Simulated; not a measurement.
A run of the program is set up as follows.

input.yaml

```yaml
crystal:
  lattice:
    - [3.2478306547, 0.0, 0.0]
    - [-1.6239153274, 2.8127038542, 0.0]
    - [0.0, 0.0, 22.77338267]
  atoms:
    - { symbol: W, position: [0.3333333333, 0.6666666667, 0.4513228] }
    - { symbol: W, position: [0.0, 0.0, 0.15054715] }
    - { symbol: Se, position: [0.0, 0.0, 0.37720394] }
    - { symbol: Se, position: [0.0, 0.0, 0.52538137] }
    - { symbol: S, position: [0.3333333333, 0.6666666667, 0.21810246] }
    - { symbol: S, position: [0.3333333333, 0.6666666667, 0.08304627] }
hamiltonian:
  xc: pbesol
  pseudopotentials: { kind: paw }
  hubbard: { sites: [{ species: W, l: d, u_eff: 5.0 }] }
kpoints:
  mp_grid: { grid: [9, 9, 2] }
  band_path:
    path:
      - [[0.0, 0.0, 0.0], [0.5, 0.0, 0.0], [0.3333333333, 0.3333333333, 0.0], [0.0, 0.0, 0.0], [0.0, 0.0, 0.5], [0.5, 0.0, 0.5], [0.3333333333, 0.3333333333, 0.5], [0.0, 0.0, 0.5]]
      - [[0.5, 0.0, 0.5], [0.5, 0.0, 0.0]]
      - [[0.3333333333, 0.3333333333, 0.0], [0.3333333333, 0.3333333333, 0.5]]
    npoints: 14
scf:
  occupations: { method: fermi_dirac, width: 0.05 }
  n_extra_bands: 15
output:
  forces: true
  stress: true
  eigenvalues: true
  fatbands: false
```

Potentials or basis: built-in PAW.

Command:

```bash
$ dft run input.yaml --threads 2 --pin off --max-ram 5632MiB --backend cpu --events-out ev --progress --plain --runs-dir out
```

(1) What does it give for the band gap on the k mesh?

(2) What does it give for the band gap along the path?

(3) Predict the largest force.

## Answers

(1) 0.42 eV, direct.

(2) 0.42 eV, direct.

(3) 0.106 eV/Å.

Caveat: spin-orbit coupling is left out, which moves the levels of the heavy elements; the PAW data sets come from PBE, with cores solved anew for the run's functional, which leaves a small shift of forces and pressure.

The PBEsol+U band structure behind this (6 atoms in its input) took 24 s (wall time) on 2 threads of Intel Xeon 6975P-C (Granite Rapids), with a peak memory of 1.4 GiB. The host was shared, so the time is rough. The program was a development build.
